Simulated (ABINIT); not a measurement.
# PIr2 (Fm-3m) in ABINIT: further runs

The runs below take PIr2 through single point, with PBEsol, PBE, r2SCAN, LDA.

Everything below comes from runs of ABINIT 10.8.3 (patched build). Logs are shortened: lines on timing, memory, paths and dates and some standing lists are left out, and cuts for length are marked. The log counts tension as positive stress, the text compression.

## 1. The structure

The structure is cubic, space group Fm-3m (No. 225). Conventional cell: a = 5.535 Å, b = 5.535 Å, c = 5.535 Å, α = 90.00°, β = 90.00°, γ = 90.00°. Ir (site symmetry -43m) has 4 P at 2.40 Å as nearest neighbours. P (site symmetry m-3m) is surrounded by 8 Ir at 2.40 Å.

## 2. Single point, PBEsol

run.abi reads:

```
pp_dirpath "./"
pseudos "Ir.GGA_PBE-JTH.xml, P.GGA_PBE-JTH.xml"

acell 3*1.0
rprim
     0.0000000000     5.2298170499     5.2298170499
     5.2298170499     0.0000000000     5.2298170499
     5.2298170499     5.2298170499     0.0000000000
ntypat 2
znucl 77 15
natom 3
typat 1 1 2
xcart
     4.1512500000     4.1512500000     4.1512500000
     1.3837500000     1.3837500000     1.3837500000
     0.0000000000     0.0000000000     0.0000000000 Angstrom

ecut 20.0
pawecutdg 40.0

kptopt 1
ngkpt 10 10 10
nshiftk 1
shiftk 0.0 0.0 0.0

ixc -116133

nband 22
occopt 3
tsmear 0.05 eV

nstep 100
tolvrs 1.0e-9

iomode 3
prtwf 0
prtden 0
prteig 0
prtebands 0
enunit 2
```

Potentials or basis: JTH PAW PBE v2.0.

Started as:

```sh
abinit run.abi > log 2>&1
```

run.abo:

```text
.Version 10.8.3 of ABINIT
 Symmetries : space group Fm -3 m (#225); Bravais cF (face-center cubic)
================================================================================
 Values of the parameters that define the memory need of the present run
     intxc =       0    ionmov =       0      iscf =      17    lmnmax =      18
     lnmax =       6     mgfft =      30  mpssoang =       3    mqgrid =    3001
     natom =       3  nloc_mem =       2    nspden =       1   nspinor =       1
    nsppol =       1      nsym =      48    n1xccc =       1    ntypat =       2
    occopt =       3   xclevel =       2
       mpw =        1242          nfft =       27000          nkpt =          47
 PAW method is used; the additional fine FFT grid is defined by:
   mgfftf=        45    nfftf =     91125
================================================================================
================================================================================

--------------------------------------------------------------------------------
------------- Echo of variables that govern the present computation ------------
--------------------------------------------------------------------------------
 -outvars: echo values of preprocessed input variables --------
            acell      1.0000000000E+00  1.0000000000E+00  1.0000000000E+00 Bohr
              amu      1.92220000E+02  3.09737620E+01
             ecut      2.00000000E+01 Hartree
           enunit           2
              ixc     -116133
         kptrlatt       10    0    0      0   10    0      0    0   10
          kptrlen      7.39607820E+01
            natom           3
            nband          22
            ngfft          30      30      30
          ngfftdg          45      45      45
             nkpt          47
            nstep         100
             nsym          48
           ntypat           2
           occopt           3
        pawecutdg      4.00000000E+01 Hartree
         pawxcdev           0
           prtden           0
        prtebands           0
           prteig           0
            prtwf           0
            rprim      0.0000000000E+00  5.2298170499E+00  5.2298170499E+00
                       5.2298170499E+00  0.0000000000E+00  5.2298170499E+00
                       5.2298170499E+00  5.2298170499E+00  0.0000000000E+00
          spgroup         225
           tolvrs      1.00000000E-09
           tsmear      1.83746611E-03 Hartree
            typat      1  1  2
           useylm           1
           xangst      4.1512499972E+00  4.1512499972E+00  4.1512499972E+00
                       1.3837499991E+00  1.3837499991E+00  1.3837499991E+00
                       0.0000000000E+00  0.0000000000E+00  0.0000000000E+00
            xcart      7.8447255749E+00  7.8447255749E+00  7.8447255749E+00
                       2.6149085250E+00  2.6149085250E+00  2.6149085250E+00
                       0.0000000000E+00  0.0000000000E+00  0.0000000000E+00
             xred      7.5000000000E-01  7.5000000000E-01  7.5000000000E-01
                       2.5000000000E-01  2.5000000000E-01  2.5000000000E-01
                       0.0000000000E+00  0.0000000000E+00  0.0000000000E+00
[... 156 lines left out ...]
 kpt#   1, nband= 22, wtk=  0.00100, kpt=  0.0000  0.0000  0.0000 (reduced coord)
  -1.31521   -1.31521   -1.31521   -1.30480   -1.30480   -1.30480   -0.03880    0.21530
   0.21530    0.21530    0.27578    0.27578    0.47555    0.47555    0.47555    0.50851
   0.55528    0.55528    0.65789    0.65791    0.65794    0.67761
      occupation numbers for kpt#   1
   2.00000    2.00000    2.00000    2.00000    2.00000    2.00000    2.00000    2.00000
   2.00000    2.00000    2.00000    2.00000    1.99994    1.99994    1.99994    0.00116
   0.00000    0.00000    0.00000    0.00000    0.00000    0.00000
 prteigrs : prtvol=0 or 1, do not print more k-points.

 Fermi (or HOMO) energy (eV) =  13.46490   Average Vxc (eV)= -12.57675
 Eigenvalues (   eV  ) for nkpt=  47  k points:
 kpt#   1, nband= 22, wtk=  0.00100, kpt=  0.0000  0.0000  0.0000 (reduced coord)
 -35.78879  -35.78879  -35.78879  -35.50551  -35.50551  -35.50551   -1.05578    5.85858
   5.85858    5.85858    7.50429    7.50429   12.94044   12.94044   12.94044   13.83734
  15.10996   15.10996   17.90206   17.90258   17.90350   18.43874
 prteigrs : prtvol=0 or 1, do not print more k-points.

--- !EnergyTerms
iteration_state     : {dtset: 1, }
comment             : Components of total free energy in Hartree
kinetic             :  2.22451342208969E+01
hartree             :  2.41269718967282E+01
xc                  : -9.52188508090576E+00
Ewald energy        : -1.39047410580521E+02
psp_core            :  8.63237009151713E+00
local_psp           : -8.38363987976787E+01
PAW spherical_terms :  1.64601103158399E+01
internal            : -1.60941107934123E+02
'-kT*entropy'       : -2.43676478668718E-04
total_energy        : -1.60941351610602E+02
total_energy_eV     : -4.37943728162632E+03
...

--- !EnergyTermsDC
iteration_state     : {dtset: 1, }
comment             : '"Double-counting" decomposition of free energy'
band_energy         : -8.34541417989596E+00
Ewald energy        : -1.39047410580521E+02
psp_core            :  8.63237009151713E+00
xc_dc               : -2.22966965742648E+01
PAW spherical_terms :  1.16040181603058E-01
internal            : -1.60941111061561E+02
'-kT*entropy'       : -2.43676478668718E-04
total_energy_dc     : -1.60941354738040E+02
total_energy_dc_eV  : -4.37943736672825E+03
...

--- !EnergyTermsWithPAWCore
iteration_state     : {dtset: 1, }
comment             : 'Components of total free energy, including PAW core contributions'
Total energy        : -3.59874275588324E+04
Total energy DC     : -3.59874275619599E+04
Total energy (eV)   : -9.79267791302650E+05
Total energy DC (eV): -9.79267791387752E+05
...

 Cartesian components of stress tensor (hartree/bohr^3)
  sigma(1 1)= -1.17834957E-05  sigma(3 2)=  0.00000000E+00
  sigma(2 2)= -1.17834957E-05  sigma(3 1)=  0.00000000E+00
  sigma(3 3)= -1.17834957E-05  sigma(2 1)=  0.00000000E+00

-Cartesian components of stress tensor (GPa)         [Pressure=  3.4668E-01 GPa]
- sigma(1 1)= -3.46682411E-01  sigma(3 2)=  0.00000000E+00
- sigma(2 2)= -3.46682411E-01  sigma(3 1)=  0.00000000E+00
- sigma(3 3)= -3.46682411E-01  sigma(2 1)=  0.00000000E+00

== END DATASET(S) ==============================================================
================================================================================

 -outvars: echo values of variables after computation  --------
            acell      1.0000000000E+00  1.0000000000E+00  1.0000000000E+00 Bohr
           etotal     -1.6094135474E+02
            fcart     -5.6313264589E-30  2.4134256252E-30  5.6313264589E-30
                       5.6313264589E-30 -2.4134256252E-30 -5.6313264589E-30
                      -0.0000000000E+00 -0.0000000000E+00 -0.0000000000E+00
            rprim      0.0000000000E+00  5.2298170499E+00  5.2298170499E+00
                       5.2298170499E+00  0.0000000000E+00  5.2298170499E+00
                       5.2298170499E+00  5.2298170499E+00  0.0000000000E+00
           strten     -1.1783495652E-05 -1.1783495652E-05 -1.1783495652E-05
                       0.0000000000E+00  0.0000000000E+00  0.0000000000E+00
           xangst      4.1512499972E+00  4.1512499972E+00  4.1512499972E+00
                       1.3837499991E+00  1.3837499991E+00  1.3837499991E+00
                       0.0000000000E+00  0.0000000000E+00  0.0000000000E+00
             xred      7.5000000000E-01  7.5000000000E-01  7.5000000000E-01
                       2.5000000000E-01  2.5000000000E-01  2.5000000000E-01
                       0.0000000000E+00  0.0000000000E+00  0.0000000000E+00
 Calculation completed.
```

It took 64 s on 1 thread of Arm Neoverse V1, shared host; peak memory 0.15 GiB.

Results:

```yaml
Free_energy: -4379.4374 eV
Pressure: 0.3 GPa
Band_gap_on_the_k_mesh: none (metal or under the smearing width)
Valence_electrons_inside_the_program's_atomic_spheres: Ir 13.76; P 1.53
```

Caveat: the PAW data sets were made with another functional, which shifts forces and pressure a little. Spin-orbit coupling is left out, which matters for the levels of Ir.

[end of part 1 of 2]
